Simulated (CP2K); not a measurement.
Crystal: MnRh.

```
CELL_PARAMETERS angstrom
6.08800 0.00000 0.00000
0.00000 3.04400 0.00000
0.00000 0.00000 3.04400
ATOMIC_POSITIONS crystal
Rh 0.25000 0.50000 0.50000
Rh 0.75000 0.50000 0.50000
Mn 0.00000 0.00000 0.00000
Mn 0.50000 0.00000 0.00000
```

Base run:

| Quantity | Value |
| --- | --- |
| Program | CP2K 2026.2 |
| Functional | PBE |
| Potentials or basis | POTENTIAL_UZH Rh GTH-PBE-q17; GTH_POTENTIALS Mn GTH-PBE-q15; DZVP-MOLOPT-PBE-GTH, DZVP-MOLOPT-SR-GTH basis |
| Density cutoff | 6803 eV |
| k mesh | 4 × 7 × 7 |
| Occupations | fermi-dirac, width 0.05 eV |
| Spin | collinear spin, antiferromagnetic start |
| Starting moments | [0.6, -0.6, 4.0, -4.0] μB |

Its results: band gap on the k mesh none (metal or under the smearing width); pressure -0.6 GPa; net moment 0.00 μB per cell.

**Question.** The run is repeated on the same cell with these changes: spin from collinear spin, antiferromagnetic start to collinear spin, zero start; moments at the start from [0.6, -0.6, 4.0, -4.0] to [0.0, 0.0, 0.0, 0.0]. What comes out?

**Answer.** Band gap on the k mesh none (metal or under the smearing width); pressure -20.2 GPa; net moment 0.00 μB per cell.

Caveats: the basis of atomic orbitals isn't converged, which shifts pressures, moduli and gaps.

Of two timed runs behind this (PBE single point; inputs of 4 atoms), the shorter needed 3 min of wall time and the longer 3.8 min, on one thread of Arm Neoverse V2. Launch command: `OMP_NUM_THREADS=1 cp2k.psmp -i mnrh_scf.inp -o mnrh_scf.out`. The hosts were shared with other jobs, which can slow a run.
